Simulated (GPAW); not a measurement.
**Pb: equation of state with revPBE**

Crystal: Pb.

```
CELL_PARAMETERS angstrom
0.00000 2.47502 2.47502
2.47502 0.00000 2.47502
2.47502 2.47502 0.00000
ATOMIC_POSITIONS crystal
Pb 0.00000 0.00000 0.00000
```

```json
{"Program": "GPAW 26.7.0", "Task": "equation of state", "Functional": "revPBE", "Potentials or basis": "the program's PAW data sets (release 1.2.1) made for this functional", "Cutoff": "600 eV", "Basis": "pw", "k mesh": "9 × 9 × 9", "Occupations": "fermi-dirac, width 0.05 eV", "Spin": "no spin polarisation"}
```

```json
{"Equilibrium volume": "32.56 Å³/atom (rough: see the caveat)", "Bulk modulus": "37 GPa (rough)"}
```

Energy against volume, from the lowest point:
| volume (Å³/atom) | energy (meV/atom) |
| --- | --- |
| 28.503 | 76.24 |
| 29.110 | 52.62 |
| 29.716 | 34.02 |
| 30.323 | 19.93 |
| 30.929 | 9.85 |
| 31.535 | 3.38 |
| 32.142 | 0.00 |

Wall time 44 s on 1 thread of Arm Neoverse V2 (shared host), peak memory 0.18 GiB.

Caveat: the minimum lies near or beyond the end of the volumes run. Spin-orbit coupling is left out, which matters for the levels of Pb.
